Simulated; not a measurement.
Level of theory: DFT PBE, scalar-relativistic, plane waves, PAW. Settings: cutoff 420 eV, Γ-centred meshes spaced at most about 0.3 Å⁻¹, and about 0.25 Å⁻¹ or finer for metals (2π included), Gaussian smearing. No spin polarisation.

Temperature and zero-point effects are left out.

Question: Which of these relaxed structures of RbZn4As3 is the lowest in energy?
A.

```
Rb Zn As
1.0
    -3.45426    3.45426    3.45426
     3.45426   -3.45426    3.45426
     3.45426    3.45426   -3.45426
Rb Zn As
1 4 3
Direct
  0.00000 0.00000 0.00000
  0.50000 0.50000 0.50000
  0.50000 0.00000 0.00000
  0.00000 0.00000 0.50000
  0.00000 0.50000 0.00000
  0.00000 0.50000 0.50000
  0.50000 0.00000 0.50000
  0.50000 0.50000 0.00000
```

B.

```
Rb Zn As
1.0
     2.11190    1.21931   12.10249
    -2.11190    1.21931   12.10249
     0.00000   -2.43861   12.10249
Rb Zn As
1 4 3
Cartesian
  0.0000 0.0000 18.1537
  0.0000 0.0000 2.9893
  0.0000 0.0000 33.3182
  0.0000 0.0000 11.0378
  0.0000 0.0000 25.2697
  0.0000 0.0000 8.5773
  0.0000 0.0000 27.7302
  0.0000 0.0000 0.0000
```

C.

```
Rb Zn As
1.0
     4.20240    0.00000    0.00000
     0.00000    4.20240    0.00000
     0.00000    0.00000   10.54067
Rb Zn As
1 4 3
Direct
  0.00000 0.00000 0.50000
  0.00000 0.50000 0.15693
  0.50000 0.00000 0.15693
  0.00000 0.50000 0.84307
  0.50000 0.00000 0.84307
  0.50000 0.50000 0.28916
  0.50000 0.50000 0.71084
  0.00000 0.00000 0.00000
```

Answer: C. The next of these, B, lies 17 meV/atom higher. Forms: C P4/mmm; B R-3m; A Im-3m. Counting As atoms around Rb and Zn (those within 1.25 times the shortest such distance or 1.15 times the sum of covalent radii; a plus sign parts nearer from farther groups; the shortest distance is added where it is long for a bond; a slash parts the counts of unlike sites): C has Rb 8, Zn 4; B has Rb 6, Zn 3+1/4; A has Rb 6, Zn 6 from 3.0 Å. Origin: A and B, invented; C, reached from a measured cell (COD), among other starts.

For metals, differences of a few meV/atom aren't resolved. Cells relaxed within their symmetry can be saddle points. Some types were kept out of the candidates beforehand, so the set may lack a known form.
